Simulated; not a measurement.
# CdO2 (P-3m1): further runs

One crystal, CdO2, is run at these levels: revPBE, BLYP; tasks: band structure.

Everything below comes from runs of the program. Logs are shortened: lines on timing, memory, paths and dates and some standing lists are left out, and cuts for length are marked.

**1. The structure**

Symmetry: P-3m1, No. 164, trigonal system. Conventional cell: a = 3.476 Å, b = 3.476 Å, c = 4.148 Å, α = 90.00°, β = 90.00°, γ = 120.00°. Cd (site symmetry -3m) is surrounded by 6 O at 2.25 Å. O (site symmetry 3m) is surrounded by 3 Cd at 2.25 Å.

The cell comes from a database or a generator and needn't be the stable form of this composition.

**2. Band structure, revPBE**

input.yaml reads:

```yaml
crystal:
  lattice:
    - [3.4762295762, 0.0, 0.0]
    - [-1.7381147881, 3.0105031223, 0.0]
    - [0.0, 0.0, 4.148076]
  atoms:
    - { symbol: Cd, position: [0.0, 0.0, 0.0] }
    - { symbol: O, position: [0.3333333333, 0.6666666667, 0.244219] }
    - { symbol: O, position: [0.6666666667, 0.3333333333, 0.755781] }
hamiltonian:
  xc: revpbe
  pseudopotentials: { kind: paw }
kpoints:
  mp_grid: { grid: [9, 9, 7] }
  band_path:
    path:
      - [[0.0, 0.0, 0.0], [0.5, 0.0, 0.0], [0.3333333333, 0.3333333333, 0.0], [0.0, 0.0, 0.0], [0.0, 0.0, 0.5], [0.5, 0.0, 0.5], [0.3333333333, 0.3333333333, 0.5], [0.0, 0.0, 0.5]]
      - [[0.5, 0.0, 0.5], [0.5, 0.0, 0.0]]
      - [[0.3333333333, 0.3333333333, 0.0], [0.3333333333, 0.3333333333, 0.5]]
    npoints: 14
scf:
  occupations: { method: fermi_dirac, width: 0.05 }
  n_extra_bands: 7
output:
  forces: true
  stress: true
  eigenvalues: true
  fatbands: true
```

Potentials or basis: built-in PAW.

The run is started by

```bash
$ dft run input.yaml --threads 2 --pin off --max-ram 5632MiB --backend cpu --events-out ev --progress --plain --runs-dir out
```

The log of the run:

```text
Warning: RAYON_NUM_THREADS=2 ignored (pool sized by the plan → 2); use --threads N
scf.n_extra_bands = 7 over 16 filled bands (N_el = 32.0): the run solves 23 bands
Engine: dft, aarch64-unknown-linux-gnu
Pseudopotentials: kind: paw
Pseudopotential: Cd, paw, valence charge 20, recommended cutoff 420 eV (normal), Cd.paw
Pseudopotential: O, paw, valence charge 6, recommended cutoff 420 eV (normal), O.paw
Functional definition: revPBE
  parameter kappa = 1.245
  parameter beta = 0.06672455060314922
  exchange = pbe_x(kappa = kappa, mu = beta*pi^2/3)
  correlation = pbe_c(beta = beta)
Crystal: 3 atoms, lattice volume = 43.410 Å³
Basis set: ecut = 420 eV, 823 PW (Γ), exchange–correlation on 48×48×60 points (8 copies of the dense FFT grid, shifted against one another)
Bands: 23, of which v1, the nominal top of the filled ones, is band 16 counted from 1 (15 counted from 0)
Symmetry: 12 space group operations
Space group: P-3m1 (ITA 164), of the structure as read, at distance tolerance 3.5e-5 Å
k-points: 69 of 567
Non-local potential: Cd, projectors of the file, l = 0: 3, l = 1: 2, l = 2: 2, l = 3: 1
Non-local potential: O, projectors of the file, l = 0: 2, l = 1: 2, l = 2: 1
PAW form: soft (Blöchl's): semilocal exchange-correlation on the pseudo side does not see the compensation charge
PAW frozen core: Cd, regenerated for the run's functional, and the local potential with it (the file was generated under x = pbe(κ = 0.804, μ = 0.2195149727645171), c = pbe(β = 0.06672455060314922))
PAW frozen core: O, regenerated for the run's functional, and the local potential with it (the file was generated under x = pbe(κ = 0.804, μ = 0.2195149727645171), c = pbe(β = 0.06672455060314922))
PAW one-centre angular grid: Cd, 590 points (default); XC on 64 Gauss nodes
PAW one-centre angular grid: O, 110 points (default); XC on 64 Gauss nodes
Initial density: superposition of atomic densities (neutral atoms: chi_scale 0, normalization atom), corrected by the library's trained network
Initial wavefunctions: pseudopotential atomic-orbital guess
Functional: x = revpbe(κ = 1.245, μ = 0.2195149727645171), c = pbe(β = 0.06672455060314922)
SCF iter   1: F=—  HF=-9392.565488 eV  |F-HF|=—  |Δ(HF+E_count)|=         —  Δρ=7.72e-3  dr2=1.56e-2  ethr=1.77e-3  ⟨swp⟩=5.9  Hψ=6826  notcnv=0  defer=14
preconditioner: auto → LDOS  [metal: Δε(μ)=0.008 eV  Ē_g=16.503 eV  σ=0.050 eV  W_gap=0.04  n_scr=20 (ndim 8)  ℏωp=27.6 eV  f_vac=0.105  D(μ)=4.92/eV (n_scr^D=70)  β→1.0]
SCF iter   2: F=—  HF=-9392.564695 eV  |F-HF|=—  |Δ(HF+E_count)|=   7.94e-4  Δρ=5.08e-3  dr2=3.56e-3  ethr=4.88e-5  ⟨swp⟩=2.3  Hψ=3264  notcnv=0  defer=85
SCF iter   3: F=—  HF=-9392.564178 eV  |F-HF|=—  |Δ(HF+E_count)|=   5.16e-4  Δρ=1.45e-3  dr2=8.11e-4  ethr=1.11e-5  ⟨swp⟩=2.7  Hψ=2678  notcnv=0  defer=85
SCF iter   4: F=—  HF=-9392.564114 eV  |F-HF|=—  |Δ(HF+E_count)|=   6.47e-5  Δρ=6.34e-4  dr2=2.14e-4  ethr=2.54e-6  ⟨swp⟩=1.0  Hψ=1502  notcnv=0  defer=85
SCF iter   5: F=—  HF=-9392.564078 eV  |F-HF|=—  |Δ(HF+E_count)|=   3.55e-5  Δρ=3.64e-4  dr2=5.35e-5  ethr=6.69e-7  ⟨swp⟩=2.1  Hψ=1895  notcnv=0  defer=85
SCF iter   6: F=—  HF=-9392.564109 eV  |F-HF|=—  |Δ(HF+E_count)|=   3.06e-5  Δρ=1.03e-4  dr2=4.30e-6  ethr=1.67e-7  ⟨swp⟩=2.0  Hψ=1847  notcnv=0  defer=85
SCF iter   7: F=—  HF=-9392.564109 eV  |F-HF|=—  |Δ(HF+E_count)|=   2.17e-7  Δρ=2.49e-5  dr2=1.60e-7  ethr=1.34e-8  ⟨swp⟩=2.0  Hψ=1877  notcnv=0  defer=85
SCF iter   8: F=-9392.564109 eV  HF=-9392.564109 eV  |F-HF|=4.21e-9  |Δ(HF+E_count)|=   5.99e-8  Δρ=4.46e-6  dr2=1.09e-8  ethr=3.13e-10  ⟨swp⟩=8.0  Hψ=6488  notcnv=0
SCF 1 converged in 8 iterations: F = -9392.564109 eV  dr2 = 1.09e-8
NSCF: frozen V_eff on 129 k-points
SCF converged after 8 iterations
Free energy (F): -9392.564109 eV
Harris-Foulkes:  -9392.564109 eV  (|F-HF|=4.21e-9)
Internal energy: -9392.522650 eV  (E = F + TS)
E sigma→0 (E₀):  -9392.543379 eV
Entropy (-TS):   -0.041459 eV (-13.820 meV/atom)
Fermi energy:    6.490799 eV
--- Per-component energies (eV) ---
  E_band       = -510.562487
  E_kinetic    = 843.808523
  E_local      = -4244.378128  (includes V_loc(G=0)·N_el)
  E_nonlocal   = 129.430135
  E_hartree    = 1885.954539
  E_xc         = -321.234489
  E_vxc        = -404.834665  (∫ρ·V_xc dr)
  E_paw        = -4404.328702  (= ΣΔE_a)
  E_vpaw       = -606.504641  (= ΣTr[D̂ρ^β])
  E_aug_tail   = 0.004576  (compensation charges beyond the density's cutoff)
  E_ewald      = -3281.667676
  E_core_change = -0.111428  (= ΣΔE_core)
  E_smearing   = -0.041459  (= −TS)
  E_closure    = -0.000000  (closes the sum)
  Σ components = -9392.564109   (vs F -9392.564109, Δ=0.00e0)
--- Forces (eV/Å), atoms counted from 1 ---
  atom   1  Cd    -0.00000000     0.00000000     0.00000000
  atom   2  O      0.00000000    -0.00000000    -0.01375392
  atom   3  O     -0.00000000     0.00000000     0.01375392
  max |Σ_I F_I| component: 4.63e-18 eV/Å
--- Stress (GPa, compression-positive) ---
       -2.441904       0.000000      -0.000000
        0.000000      -2.441904      -0.000000
       -0.000000      -0.000000      -2.701919
  P = ⅓ Tr σ = -2.5286 GPa (-25.286 kbar)
--- Band table (eV; the first three rows and the last of 69) ---
  k-point 0: bands = ["-94.0579", "-55.1292", "-55.1114", "-55.1114", "-10.7272", "-9.3567", "-0.7490", "-0.7490", "-0.3978", "0.1872", "0.1872", "4.3337", "5.5592", "5.5592", "6.4245", "6.4245", "6.5222", "9.9583", "15.2063", "20.2970", "20.2970", "21.3910", "25.1236"]
  k-point 1: bands = ["-94.0579", "-55.1292", "-55.1114", "-55.1114", "-10.6775", "-9.4176", "-0.7461", "-0.7461", "-0.3495", "0.1835", "0.1835", "4.3567", "5.5091", "5.5091", "6.2380", "6.4828", "6.4828", "10.3155", "15.0216", "20.3155", "20.3155", "21.4891", "25.2088"]
  k-point 2: bands = ["-94.0579", "-55.1293", "-55.1114", "-55.1114", "-10.5440", "-9.5760", "-0.7395", "-0.7395", "-0.2370", "0.1755", "0.1755", "4.4462", "5.4135", "5.4135", "5.6565", "6.5980", "6.5980", "11.1170", "14.4641", "20.3708", "20.3708", "22.0160", "24.8313"]
  k-point 68: bands = ["-94.0575", "-55.1285", "-55.1164", "-55.1164", "-9.8891", "-9.8891", "-0.1769", "-0.1769", "0.2410", "0.2554", "0.2554", "3.1647", "4.0095", "4.0095", "4.5082", "6.7961", "6.7961", "14.5899", "16.0827", "18.2366", "18.2366", "21.0806", "21.0806"]
```

Run time: 3.4 s. Hardware: 2 threads of Arm Neoverse V2, shared host; peak memory 0.34 GiB.

Results:

| Quantity | Value |
| --- | --- |
| Free energy | -9392.5641 eV |
| Pressure | -2.5 GPa |
| Largest force | 0.014 eV/Å |
| Band gap on the k mesh | none (metal or under the smearing width) |

Forces in eV/Å, atoms in the order of the input:
```
Cd   0.000  0.000  0.000
O    0.000  0.000 -0.014
O    0.000  0.000  0.014
```

Levels at the corners of the path, in eV from the Fermi level:
| point | band 12 | band 13 | band 14 | band 15 | band 16 | band 17 | band 18 | band 19 | band 20 | band 21 |
| --- | --- | --- | --- | --- | --- | --- | --- | --- | --- | --- |
| Γ | -2.16 | -0.93 | -0.93 | -0.07 | -0.07 | 0.03 | 3.47 | 8.72 | 13.81 | 13.81 |
| M | -3.33 | -2.28 | -2.22 | -1.49 | -0.16 | 0.36 | 7.37 | 9.22 | 13.00 | 13.11 |
| K | -3.94 | -1.71 | -1.71 | -1.19 | -0.58 | -0.58 | 7.66 | 10.97 | 10.97 | 13.41 |
| Γ | -2.16 | -0.93 | -0.93 | -0.07 | -0.07 | 0.03 | 3.47 | 8.72 | 13.81 | 13.81 |
| A | -1.78 | -1.49 | -1.15 | -1.15 | 0.20 | 0.20 | 5.63 | 7.09 | 13.95 | 13.95 |
| L | -3.26 | -3.22 | -1.83 | -0.59 | -0.10 | -0.09 | 7.57 | 8.57 | 11.08 | 13.34 |
| H | -3.27 | -2.51 | -2.51 | -2.05 | 0.34 | 0.34 | 8.15 | 9.47 | 11.81 | 11.81 |
| A | -1.78 | -1.49 | -1.15 | -1.15 | 0.20 | 0.20 | 5.63 | 7.09 | 13.95 | 13.95 |
| L | -3.26 | -3.22 | -1.83 | -0.59 | -0.10 | -0.09 | 7.57 | 8.57 | 11.08 | 13.34 |
| M | -3.33 | -2.28 | -2.22 | -1.49 | -0.16 | 0.36 | 7.37 | 9.22 | 13.00 | 13.11 |
| K | -3.94 | -1.71 | -1.71 | -1.19 | -0.58 | -0.58 | 7.66 | 10.97 | 10.97 | 13.41 |
| H | -3.27 | -2.51 | -2.51 | -2.05 | 0.34 | 0.34 | 8.15 | 9.47 | 11.81 | 11.81 |

Caveat: the pressure holds a Pulay correction of +0.5 GPa for the finite cutoff; the PAW data sets come from PBE, with cores solved anew for the run's functional, which leaves a small shift of forces and pressure.

**3. Band structure, BLYP**

Changes to input.yaml since step 2:

```diff
@@ -10,3 +10,3 @@
 hamiltonian:
-  xc: revpbe
+  xc: blyp
   pseudopotentials: { kind: paw }
@@ -27,2 +27,2 @@
   eigenvalues: true
-  fatbands: true
+  fatbands: false
```

Potentials or basis: built-in PAW.

The run is started by

```bash
$ dft run input.yaml --threads 2 --pin off --max-ram 5632MiB --backend cpu --events-out ev --progress --plain --runs-dir out
```

The log of the run:

```text
Warning: RAYON_NUM_THREADS=2 ignored (pool sized by the plan → 2); use --threads N
scf.n_extra_bands = 7 over 16 filled bands (N_el = 32.0): the run solves 23 bands
[... 4 set-up lines as earlier in the session ...]
Functional definition: BLYP
  parameter beta = 0.0042
  parameter a = 0.04918
  parameter b = 0.132
  parameter c = 0.2533
  parameter d = 0.349
  exchange = b88_x(beta = beta)
  correlation = lyp_c(a = a, b = b, c = c, d = d)
Crystal: 3 atoms, lattice volume = 43.410 Å³
Basis set: ecut = 420 eV, 823 PW (Γ), exchange–correlation on 48×48×60 points (8 copies of the dense FFT grid, shifted against one another)
Bands: 23, of which v1, the nominal top of the filled ones, is band 16 counted from 1 (15 counted from 0)
[... 2 set-up lines as earlier in the session ...]
k-points: 69 of 567
[... 9 set-up lines as earlier in the session ...]
Functional: x = b88, c = lyp
SCF iter   1: F=—  HF=-9403.732490 eV  |F-HF|=—  |Δ(HF+E_count)|=         —  Δρ=1.94e-2  dr2=1.16e-1  ethr=1.77e-3  ⟨swp⟩=5.8  Hψ=6815  notcnv=0  defer=18
preconditioner: auto → LDOS  [metal: Δε(μ)=0.008 eV  Ē_g=16.418 eV  σ=0.050 eV  W_gap=0.04  n_scr=20 (ndim 8)  ℏωp=27.6 eV  f_vac=0.105  D(μ)=5.00/eV (n_scr^D=72)  β→1.0]
SCF iter   2: F=—  HF=-9403.711669 eV  |F-HF|=—  |Δ(HF+E_count)|=   2.08e-2  Δρ=9.50e-3  dr2=2.39e-2  ethr=3.64e-4  ⟨swp⟩=2.1  Hψ=2767  notcnv=0  defer=85
SCF iter   3: F=—  HF=-9403.709116 eV  |F-HF|=—  |Δ(HF+E_count)|=   2.55e-3  Δρ=5.23e-3  dr2=1.26e-2  ethr=7.48e-5  ⟨swp⟩=3.0  Hψ=2733  notcnv=0  defer=85
SCF iter   4: F=—  HF=-9403.706823 eV  |F-HF|=—  |Δ(HF+E_count)|=   2.29e-3  Δρ=2.26e-3  dr2=2.32e-3  ethr=3.94e-5  ⟨swp⟩=1.1  Hψ=1506  notcnv=0  defer=85
SCF iter   5: F=—  HF=-9403.706288 eV  |F-HF|=—  |Δ(HF+E_count)|=   5.34e-4  Δρ=3.07e-4  dr2=4.70e-5  ethr=7.25e-6  ⟨swp⟩=2.5  Hψ=2145  notcnv=0  defer=85
SCF iter   6: F=—  HF=-9403.706277 eV  |F-HF|=—  |Δ(HF+E_count)|=   1.09e-5  Δρ=5.39e-5  dr2=7.08e-7  ethr=1.47e-7  ⟨swp⟩=2.0  Hψ=2175  notcnv=0  defer=85
SCF iter   7: F=-9403.706278 eV  HF=-9403.706278 eV  |F-HF|=3.57e-8  |Δ(HF+E_count)|=   1.74e-7  Δρ=1.40e-5  dr2=5.34e-8  ethr=3.13e-10  ⟨swp⟩=8.3  Hψ=6924  notcnv=0
SCF 1 converged in 7 iterations: F = -9403.706278 eV  dr2 = 5.34e-8
NSCF: frozen V_eff on 129 k-points
SCF converged after 7 iterations
Free energy (F): -9403.706278 eV
Harris-Foulkes:  -9403.706278 eV  (|F-HF|=3.57e-8)
Internal energy: -9403.665244 eV  (E = F + TS)
E sigma→0 (E₀):  -9403.685761 eV
Entropy (-TS):   -0.041034 eV (-13.678 meV/atom)
Fermi energy:    6.605605 eV
--- Per-component energies (eV) ---
  E_band       = -505.470001
  E_kinetic    = 843.980787
  E_local      = -4243.692316  (includes V_loc(G=0)·N_el)
  E_nonlocal   = 130.122717
  E_hartree    = 1884.297463
  E_xc         = -317.241044
  E_vxc        = -399.451180  (∫ρ·V_xc dr)
  E_paw        = -4419.555893  (= ΣΔE_a)
  E_vpaw       = -605.036584  (= ΣTr[D̂ρ^β])
  E_aug_tail   = 0.004710  (compensation charges beyond the density's cutoff)
  E_ewald      = -3281.667676
  E_core_change = 0.086008  (= ΣΔE_core)
  E_smearing   = -0.041034  (= −TS)
  E_closure    = 0.000000  (closes the sum)
  Σ components = -9403.706278   (vs F -9403.706278, Δ=0.00e0)
--- Forces (eV/Å), atoms counted from 1 ---
  atom   1  Cd     0.00000000     0.00000000     0.00000000
  atom   2  O     -0.00000000    -0.00000000     0.08876902
  atom   3  O     -0.00000000     0.00000000    -0.08876902
  max |Σ_I F_I| component: 9.25e-18 eV/Å
--- Stress (GPa, compression-positive) ---
       -1.265560       0.000000      -0.000000
        0.000000      -1.265560      -0.000000
       -0.000000      -0.000000      -2.593121
  P = ⅓ Tr σ = -1.7081 GPa (-17.081 kbar)
--- Band table (eV; the first three rows and the last of 69) ---
  k-point 0: bands = ["-93.9124", "-54.9605", "-54.9539", "-54.9539", "-10.4515", "-9.0632", "-0.6013", "-0.6013", "-0.2516", "0.3295", "0.3295", "4.4724", "5.6808", "5.6808", "6.5425", "6.5425", "6.6391", "10.0155", "15.3025", "20.3304", "20.3304", "21.4506", "25.2792"]
  k-point 1: bands = ["-93.9124", "-54.9605", "-54.9539", "-54.9539", "-10.4008", "-9.1256", "-0.5983", "-0.5983", "-0.2020", "0.3258", "0.3258", "4.4953", "5.6296", "5.6296", "6.3542", "6.6020", "6.6020", "10.3701", "15.1070", "20.3486", "20.3486", "21.5813", "25.3326"]
  k-point 2: bands = ["-93.9124", "-54.9606", "-54.9539", "-54.9539", "-10.2646", "-9.2879", "-0.5915", "-0.5915", "-0.0866", "0.3175", "0.3175", "4.5854", "5.5319", "5.5319", "5.7715", "6.7192", "6.7192", "11.1621", "14.5337", "20.4024", "20.4024", "22.1701", "24.9842"]
  k-point 68: bands = ["-93.9120", "-54.9598", "-54.9588", "-54.9588", "-9.6012", "-9.6012", "-0.0329", "-0.0329", "0.3878", "0.3997", "0.3997", "3.2797", "4.1529", "4.1529", "4.6178", "6.9080", "6.9080", "14.5482", "16.0971", "18.3839", "18.3839", "21.1536", "21.1536"]
```

Run time: 2.7 s. Hardware: 2 threads of Arm Neoverse V2, shared host; peak memory 0.34 GiB.

Results:

| Property | Result |
| --- | --- |
| Free energy | -9403.7063 eV |
| Pressure | -1.7 GPa |
| Largest force | 0.089 eV/Å |
| Band gap on the k mesh | none (metal or under the smearing width) |

Forces on the atoms (eV/Å):
```
Cd   0.000  0.000  0.000
O    0.000  0.000  0.089
O    0.000  0.000 -0.089
```

Stress tensor (GPa, compression positive):
```
-1.27  0.00  0.00
 0.00 -1.27  0.00
 0.00  0.00 -2.59
```

Levels at the corners of the path, in eV from the Fermi level:
```tsv
point	band 14	band 15	band 16	band 17	band 18	band 19
Γ	-0.92	-0.06	-0.06	0.03	3.41	8.70
M	-2.18	-1.50	-0.16	0.36	7.23	9.25
K	-1.67	-1.19	-0.60	-0.60	7.51	11.00
Γ	-0.92	-0.06	-0.06	0.03	3.41	8.70
A	-1.15	-1.15	0.21	0.21	5.54	7.05
L	-1.81	-0.57	-0.11	-0.09	7.42	8.51
H	-2.48	-2.05	0.34	0.34	7.99	9.37
A	-1.15	-1.15	0.21	0.21	5.54	7.05
L	-1.81	-0.57	-0.11	-0.09	7.42	8.51
M	-2.18	-1.50	-0.16	0.36	7.23	9.25
K	-1.67	-1.19	-0.60	-0.60	7.51	11.00
H	-2.48	-2.05	0.34	0.34	7.99	9.37
```

Caveat: the pressure holds a Pulay correction of +0.7 GPa for the finite cutoff; the PAW data sets come from PBE, with cores solved anew for the run's functional, which leaves a small shift of forces and pressure.
